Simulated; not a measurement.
Wanted: the native input for a run.

```
Task                                : band structure
Functional                          : PBEsol
Potentials or basis                 : built-in PAW
Cutoff                              : 420 eV (not typed: the program's choice for these potentials)
k mesh                              : 10 × 10 × 8
Occupations                         : fermi-dirac, width 0.05 eV
Spin                                : no spin polarisation
Hubbard terms                       : Nb d U = 1 eV
Path                                : [["G", "M", "K", "G", "A", "L", "H", "A"], ["L", "M"], ["K", "H"]]
Points for each segment of the path : 14
Hubbard projectors                  : ortho-atomic (the default)
Double counting                     : fll (the default)
```

The system is NbB2.

```
CELL_PARAMETERS angstrom
3.08600 0.00000 0.00000
-1.54300 2.67255 0.00000
0.00000 0.00000 3.30600
ATOMIC_POSITIONS crystal
Nb 0.00000 0.00000 0.00000
B 0.66667 0.33333 0.50000
B 0.33333 0.66667 0.50000
```

One way to write it, as run:

input.yaml

```yaml
crystal:
  lattice:
    - [3.086, 0.0, 0.0]
    - [-1.543, 2.6725543961, 0.0]
    - [0.0, 0.0, 3.306]
  atoms:
    - { symbol: Nb, position: [0.0, 0.0, 0.0] }
    - { symbol: B, position: [0.6666666667, 0.3333333333, 0.5] }
    - { symbol: B, position: [0.3333333333, 0.6666666667, 0.5] }
hamiltonian:
  xc: pbesol
  pseudopotentials: { kind: paw }
  hubbard: { sites: [{ species: Nb, l: d, u_eff: 1.0 }] }
kpoints:
  mp_grid: { grid: [10, 10, 8] }
  band_path:
    path:
      - [[0.0, 0.0, 0.0], [0.5, 0.0, 0.0], [0.3333333333, 0.3333333333, 0.0], [0.0, 0.0, 0.0], [0.0, 0.0, 0.5], [0.5, 0.0, 0.5], [0.3333333333, 0.3333333333, 0.5], [0.0, 0.0, 0.5]]
      - [[0.5, 0.0, 0.5], [0.5, 0.0, 0.0]]
      - [[0.3333333333, 0.3333333333, 0.0], [0.3333333333, 0.3333333333, 0.5]]
    npoints: 14
scf:
  occupations: { method: fermi_dirac, width: 0.05 }
  n_extra_bands: 7
output:
  forces: true
  stress: true
  eigenvalues: true
  fatbands: false
```

Potentials or basis: built-in PAW.

Command:

```bash
$ dft run input.yaml --threads 2 --pin off --max-ram 5632MiB --backend cpu --events-out ev --progress --plain --runs-dir out
```

Results of the run:

The pressure is 0.7 GPa and the band gap on the k mesh is none (metal or under the smearing width).

Caveat: U without spin polarisation on a metal has little footing; the PAW data sets come from PBE, with cores solved anew for the run's functional, which leaves a small shift of forces and pressure; the U is typed as a test and isn't derived for this compound.

Wall time 1.7 s on 2 threads of Intel(R) Xeon(R) 6975P-C (Granite Rapids), on a shared host, peak memory 0.35 GiB.
